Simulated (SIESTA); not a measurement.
MgS (Niningerite) in SIESTA: the effect of target pressure

MgS (Niningerite):

```xyz
2
Lattice="0.0000 2.6016 2.6016 2.6016 0.0000 2.6016 2.6016 2.6016 0.0000" Properties=species:S:1:pos:R:3 pbc="T T T"
S     2.6016    2.6016    2.6016
Mg    0.0000    0.0000    0.0000
```

Alike in all runs:

* Program: SIESTA 5.4.2
* Task: relaxation of cell and atoms
* Functional: PBE
* Potentials or basis: PseudoDojo 0.4 standard (PBE files)
* Basis: DZP (energy shift 0.003 Ry; two zetas on semicore shells)
* Grid cutoff: 800 Ry
* Energy shift: 0.003 Ry
* k mesh: 9 × 9 × 9
* Occupations: fermi-dirac, width 0.05 eV
* Spin: no spin polarisation

Each run relaxes the cell or the atoms first.

Q: One run gave: relaxed volume 16.45 Å³/atom; gap on the mesh 2.97 eV. Which target pressure did it use?
A. 2 GPa
B. 10 GPa
C. 20 GPa
D. 30 GPa
E. 0 GPa

A: B.

```csv
target pressure,target pressure,relaxed volume (Å³/atom),gap on the mesh (eV)
0 GPa,-,18.37,2.77
2 GPa,2 GPa,17.92,2.82
5 GPa,5 GPa,17.29,2.89
10 GPa,10 GPa,16.45,2.97
20 GPa,20 GPa,15.22,3.09
30 GPa,30 GPa,14.33,3.17
```

Caveats: an odd mesh through Γ misses points on the zone boundary, where band edges often lie; the basis of atomic orbitals isn't converged, which shifts pressures, moduli and gaps; the volume moved by over 15 % (some runs).

Time and hardware: 6 timed runs behind this (PBE cell relaxation; inputs of 2 atoms) took 84 s to 4.4 min of wall time each (median 2.5 min), on one thread of Intel Xeon Platinum 8488C (Sapphire Rapids). Launch command of the longest: `siesta < MgS.fdf > MgS.out 2>&1`. The hosts were shared with other jobs.
